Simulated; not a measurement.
# K3IO: maximally localised Wannier functions

Aim: build maximally localised Wannier functions for K3IO from several sets of trial orbitals, and check spreads and centres, and how well the models interpolate the bands. The runs, in order: PBE, anion s p, 4×4×4; PBE, anion s p, 2×2×2; PBE, anion p, 4×4×4; PBE, cation s and anion p, disentangled, 4×4×4; r2SCAN, anion s p, 4×4×4; r2SCAN, cation s and anion p, disentangled, 4×4×4; r2SCAN, anion p, 4×4×4 (level, trial orbitals, Wannier mesh).

Program: an electronic-structure code. Level of theory: plane waves, PAW. These are calculated values, not measurements.

**1. The starting structure**

The structure is cubic, space group Pm-3m (No. 221). Conventional cell: a = 5.294 Å, b = 5.294 Å, c = 5.294 Å, α = 90.00°, β = 90.00°, γ = 90.00°. K (site symmetry 4/mmm) is surrounded by 2 O at 2.65 Å and 8 K at 3.74 Å and 4 I at 3.74 Å. Around I (site symmetry m-3m) lie 12 K at 3.74 Å. O (site symmetry m-3m) is surrounded by 6 K at 2.65 Å.

As a file:

```cif
data_structure
_symmetry_space_group_name_H-M 'Pm-3m'
_symmetry_Int_Tables_number 221
_cell_length_a 5.2942
_cell_length_b 5.2942
_cell_length_c 5.2942
_cell_angle_alpha 90.000
_cell_angle_beta 90.000
_cell_angle_gamma 90.000
_cell_volume 148.39
loop_
_atom_site_label
_atom_site_type_symbol
_atom_site_symmetry_multiplicity
_atom_site_Wyckoff_symbol
_atom_site_fract_x
_atom_site_fract_y
_atom_site_fract_z
_atom_site_occupancy
K1 K 3 d 0.50000 0.00000 0.00000 1
I1 I 1 b 0.50000 0.50000 0.50000 1
O1 O 1 a 0.00000 0.00000 0.00000 1
```

The cell was relaxed beforehand with r2SCAN; those runs aren't shown. No run includes spin-orbit coupling, which matters for I.

**2. PBE, anion s p, 4×4×4**

input.yaml

```yaml
crystal:
  lattice:
    - [5.2941794685, 0.0, 0.0]
    - [0.0, 5.2941794685, 0.0]
    - [0.0, 0.0, 5.2941794685]
  atoms:
    - { symbol: K, position: [0.5, 0.0, 0.0] }
    - { symbol: K, position: [0.0, 0.5, 0.0] }
    - { symbol: K, position: [0.0, 0.0, 0.5] }
    - { symbol: I, position: [0.5, 0.5, 0.5] }
    - { symbol: O, position: [0.0, 0.0, 0.0] }
kpoints:
  mp_grid: { grid: [4, 4, 4] }
  band_path:
    path:
      - [[0.0, 0.0, 0.0], [-4.498289440907e-51, 0.5, -2.425216794972e-35], [0.5, 0.5, -8.488258782401e-35], [0.0, 0.0, 0.0], [0.5, 0.5, 0.5], [-4.498289440907e-51, 0.5, -2.425216794972e-35]]
      - [[0.5, 0.5, 0.5], [0.5, 0.5, -8.488258782401e-35]]
    npoints: 10
hamiltonian:
  xc: pbe
scf:
  occupations: { method: fixed }
  n_extra_bands: 6
output:
  forces: false
  stress: false
  eigenvalues: true
  wannier:
    kmesh: [4, 4, 4]
    projections:
      - { species: O, l: s, shell: 2 }
      - { species: O, l: p, shell: 2 }
      - { species: I, l: s, shell: 5 }
      - { species: I, l: p, shell: 5 }
    minimise: true
    write_hr: true
    conv_tol: 1.0e-08
    max_iter: 3000
  write_density: true
  write_potential: true
  elf: true
  volumetric_format: npy
```

Started as:

```bash
$ dft run input.yaml --threads 2 --pin off --max-ram 29491MiB --backend cpu --events-out ev --progress --plain --runs-dir out
```

The program printed (excerpt; [...] marks lines left out):

```text
scf.n_extra_bands = 6 over 25 filled bands (N_el = 50.0): the run solves 31 bands
[...]
Pseudopotentials: kind: paw
Pseudopotential: K, paw, valence charge 9, recommended cutoff 420 eV (normal), K.paw
Pseudopotential: I, paw, valence charge 17, recommended cutoff 420 eV (normal), I.paw
Pseudopotential: O, paw, valence charge 6, recommended cutoff 420 eV (normal), O.paw
Functional definition: PBE
[...]
Crystal: 5 atoms, lattice volume = 148.387 Å³
Basis set: ecut = 420 eV, 2945 PW (Γ)
Bands: 31, of which v1, the nominal top of the filled ones, is band 25 counted from 1 (24 counted from 0)
Symmetry: 48 space group operations
Space group: Pm-3m (ITA 221), of the structure as read, at distance tolerance 5.3e-5 Å
k-points: 10 of 64
[...]
NSCF: frozen V_eff on 13 k-points
the Wannier pass solved 13 of the 64 points of its mesh, and has the states at the others by symmetry: states obtained by the crystal's operations at points that were solved too leave a residual of 2.34e-13 eV (read by the count's bands and the next), within 4.17e-6 eV
SCF converged after 7 iterations
Free energy (F): -12697.441057 eV
[...]
E sigma→0 (E₀):  -12697.441057 eV
Fermi energy:    5.569103 eV
[...]
--- Band table (eV; the first three rows and the last of 10) ---
[...]
Wannier search: line search 1 of at most 3000: gauge-dependent spread (as the search counts it) 2.7568767 Å², largest recent change 9.6e-2 Å² and fall left 6.9e-4 Å² against conv_tol 1.0e-8 Å², 0 stops escaped
WARN: <dir> 82 periodic images of 82 elements of H(R) lie 4.88e-4 to 1.95e-3 Å beyond their element's nearest image, near the 9.77e-4 Å window within which an element is shared among its images; whether they share it moves the interpolated H(k) by 3.2e-3 eV (Frobenius norm, root mean [...]
```

It took 5 s on 2 threads of AMD EPYC 7R13 (Zen 3), shared host; peak memory 0.55 GiB.

wannier.win names the bands that the functions span: 9, 20-25, combinations of 16-19 (counted from 1; 25 are filled). Combinations are drawn from entangled bands, so such a model needn't follow any one band.

The head of wannier.spreads.toml:

```toml
omega_i_ang2 = 14.829504256214136
omega_d_ang2 = 0.0011735237337078444
omega_od_ang2 = 1.4804595791558826
omega_total_ang2 = 16.311137359103725
least_projectability = 0.5767172437308433
b_vectors_match_mmn = true
n_iter = 76
converged = true
rejected_fitted_steps = 1
```

The functions (centres in Å, on-site energies from the top of the filled bands):

```
n       x       y       z  spread (Å²)  on-site (eV)  nearest atoms  distance (Å)
1   0.154   0.154  -0.154        1.523        -4.322             O5          0.27
2   0.048   0.049   0.254        1.510        -4.056             O5          0.26
3  -0.254   0.049  -0.048        1.510        -4.056             O5          0.26
4   0.048  -0.254  -0.048        1.510        -4.055             O5          0.26
5   2.329   2.965   2.965        2.582        -6.145             I4          0.55
6   2.546   2.749   2.118        2.558        -6.019             I4          0.55
7   3.176   2.749   2.748        2.558        -6.019             I4          0.55
8   2.546   2.118   2.748        2.558        -6.018             I4          0.55
```

The largest hoppings ⟨m, 0|H|n, R⟩, one of each Hermitian pair (signs follow the phases of the functions):

```
m  n      R  distance (Å)  t (eV)
1  2  0 0 0          0.43  -3.713
1  3  0 0 0          0.43   3.713
1  4  0 0 0          0.43   3.712
2  3  0 0 0          0.43   3.583
2  4  0 0 0          0.43   3.582
3  4  0 0 0          0.43  -3.582
5  6  0 0 0          0.90   2.439
5  7  0 0 0          0.90  -2.439
5  8  0 0 0          0.90   2.439
6  7  0 0 0          0.89   2.376
6  8  0 0 0          0.89  -2.376
7  8  0 0 0          0.89   2.376
4  4  0 1 0          5.29   0.139
3  3  1 0 0          5.29   0.139
```

Interpolated bands at the corners of the path, eV from the top of the filled bands:

```
point      e1      e2     e3     e4     e5     e6     e7     e8
    Γ  -14.58  -13.49  -3.38  -3.38  -3.38   0.00   0.00   0.00
    X  -14.93  -13.21  -4.04  -3.45  -3.45  -0.74  -0.12  -0.12
    M  -15.20  -13.23  -3.87  -3.87  -3.51  -0.73  -0.73  -0.19
    Γ  -14.58  -13.49  -3.38  -3.38  -3.38   0.00   0.00   0.00
    R  -15.43  -13.44  -3.65  -3.65  -3.65  -0.94  -0.94  -0.94
    X  -14.93  -13.21  -4.04  -3.45  -3.45  -0.74  -0.12  -0.12
    R  -15.43  -13.44  -3.65  -3.65  -3.65  -0.94  -0.94  -0.94
    M  -15.20  -13.23  -3.87  -3.87  -3.51  -0.73  -0.73  -0.19
```

Along the path each interpolated band stays within 0.01, 0.01, 0.01, 0.01, 0.00, 0.01, 0.01, 0.00 eV of the nearest computed level, from the lowest band up.

Density in a lattice plane of the grid's cell (edges 5.29 and 5.29 Å, at 0.000 of the third edge), which holds K and O.

Values in e/Å³, 12 rows by 12 columns:
```
3.84 1.78 0.37 0.13 0.46 2.27 3.45 2.27 0.46 0.13 0.37 1.78
0.58 0.37 0.14 0.06 0.13 0.50 0.84 0.50 0.13 0.06 0.14 0.37
0.17 0.13 0.06 0.03 0.03 0.06 0.09 0.06 0.03 0.03 0.06 0.13
0.78 0.46 0.13 0.03 0.01 0.01 0.01 0.01 0.01 0.03 0.13 0.46
3.50 2.27 0.50 0.06 0.01 0.01 0.01 0.01 0.01 0.06 0.50 2.27
4.16 3.45 0.84 0.09 0.01 0.01 0.00 0.01 0.01 0.09 0.84 3.45
3.50 2.27 0.50 0.06 0.01 0.01 0.01 0.01 0.01 0.06 0.50 2.27
0.78 0.46 0.13 0.03 0.01 0.01 0.01 0.01 0.01 0.03 0.13 0.46
0.17 0.13 0.06 0.03 0.03 0.06 0.09 0.06 0.03 0.03 0.06 0.13
0.58 0.37 0.14 0.06 0.13 0.50 0.84 0.50 0.13 0.06 0.14 0.37
3.84 1.78 0.37 0.13 0.46 2.27 3.45 2.27 0.46 0.13 0.37 1.78
7.56 3.84 0.58 0.17 0.78 3.50 4.16 3.50 0.78 0.17 0.58 3.84
```
Columns run along the first of these edges and rows up along the second, over one cell in 12 and 12 even steps from the bottom left corner. Atoms in the plane (fractional): K at (0.50, 0.00), K at (0.00, 0.50), O at (0.00, 0.00).

ELF in the same plane.

Ten even steps from ' ' (0.01) to '@' (0.87):
```
**##@@@@##--  ::##@@@@%%%%%%@@@@##::  --##@@@@##
@@@@@@%%**--  ..**@@@@@@@@@@@@@@**..  --**%%@@@@
%%%%%%##++::    --##@@@@@@@@@@##--    ::++##%%%%
======----..      --++######++--      ..----====
                    ..::::::..                  
----::..                                  ..::--
@@%%%%**--..                          ..--**%%%%
@@@@@@@@##==..                      ..==##@@@@@@
%%%%@@@@@@**::                      ::**@@@@@@%%
**##@@@@@@**::                      ::**@@@@@@##
%%%%@@@@@@**::                      ::**@@@@@@%%
@@@@@@@@##==..                      ..==##@@@@@@
@@%%%%**--..                          ..--**%%%%
----::..                                  ..::--
                    ..::::::..                  
======----..      --++######++--      ..----====
%%%%%%##++::    --##@@@@@@@@@@##--    ::++##%%%%
@@@@@@%%**--  ..**@@@@@@@@@@@@@@**..  --**%%@@@@
**##@@@@##--  ::##@@@@%%%%%%@@@@##::  --##@@@@##
::++%%@@##--  ::%%@@@@##**##@@@@%%::  --##@@%%++
```
Columns run along the first of these edges and rows up along the second, over one cell in 24 and 20 even steps from the bottom left corner. Atoms in the plane (fractional): K at (0.50, 0.00), K at (0.00, 0.50), O at (0.00, 0.00).

Both are smooth fields of the valence electrons: close to the nuclei they are not physical.

The highest ELF values outside the cores: 0.83 in the shell around O, 0.6 Å from O; 0.79 beside I, off the lines to its neighbours, 1.4 Å from I.

**3. PBE, anion s p, 2×2×2**

input.yaml, as its differences from that of step 2:

```diff
@@ -28,3 +28,3 @@
   wannier:
-    kmesh: [4, 4, 4]
+    kmesh: [2, 2, 2]
     projections:
```

Started as:

```bash
$ dft run input.yaml --threads 2 --pin off --max-ram 29491MiB --backend cpu --events-out ev --progress --plain --runs-dir out
```

The program printed (excerpt; [...] marks lines left out):

```text
scf.n_extra_bands = 6 over 25 filled bands (N_el = 50.0): the run solves 31 bands
[...]
Pseudopotentials: kind: paw
Pseudopotential: K, paw, valence charge 9, recommended cutoff 420 eV (normal), K.paw
Pseudopotential: I, paw, valence charge 17, recommended cutoff 420 eV (normal), I.paw
Pseudopotential: O, paw, valence charge 6, recommended cutoff 420 eV (normal), O.paw
Functional definition: PBE
[...]
Crystal: 5 atoms, lattice volume = 148.387 Å³
Basis set: ecut = 420 eV, 2945 PW (Γ)
[...]
Free energy (F): -12697.441057 eV
[...]
E sigma→0 (E₀):  -12697.441057 eV
Fermi energy:    5.569103 eV
[...]
--- Band table (eV; the first three rows and the last of 10) ---
[...]
Wannier search: line search 1 of at most 3000: gauge-dependent spread (as the search counts it) 2.5370735 Å², largest recent change 3.3e-2 Å² and fall left 3.3e-4 Å² against conv_tol 1.0e-8 Å², 0 stops escaped
WARN: <dir> 2 periodic images of 2 elements of H(R) lie 4.88e-4 to 1.95e-3 Å beyond their element's nearest image, near the 9.77e-4 Å window within which an element is shared among its images; whether they share it moves the interpolated H(k) by 3.4e-2 eV (Frobenius norm, root mean square [...]
```

Wall time 4 s (2 threads of AMD EPYC 7R13 (Zen 3), shared host); peak memory 0.56 GiB.

wannier.win names the bands that the functions span: 9, 20-25, combinations of 16-19 (counted from 1; 25 are filled). Combinations are drawn from entangled bands, so such a model needn't follow any one band.

The head of wannier.spreads.toml:

```toml
omega_i_ang2 = 11.659559208490528
omega_d_ang2 = 0.0023704751063835247
omega_od_ang2 = 1.4113629961111853
omega_total_ang2 = 13.073292679708096
least_projectability = 0.5767172437299906
b_vectors_match_mmn = true
n_iter = 49
converged = true
rejected_fitted_steps = 1
```

The functions (centres in Å, on-site energies from the top of the filled bands):

```
n       x       y       z  spread (Å²)  on-site (eV)  nearest atoms  distance (Å)
1  -0.180   0.180  -0.180        1.234        -4.527             O5          0.31
2  -0.053   0.053   0.296        1.219        -3.970             O5          0.31
3   0.297   0.053  -0.053        1.219        -3.968             O5          0.31
4  -0.053  -0.297  -0.053        1.219        -3.969             O5          0.31
5   2.311   2.983   2.311        2.072        -6.358             I4          0.58
6   2.551   2.743   3.210        2.037        -5.945             I4          0.58
7   3.210   2.743   2.551        2.037        -5.944             I4          0.58
8   2.551   2.084   2.551        2.037        -5.944             I4          0.58
```

Along the path each interpolated band stays within 0.05, 0.04, 0.05, 0.09, 0.09, 0.16, 0.12, 0.20 eV of the nearest computed level, from the lowest band up.

(Part 1 of 3 ends here.)
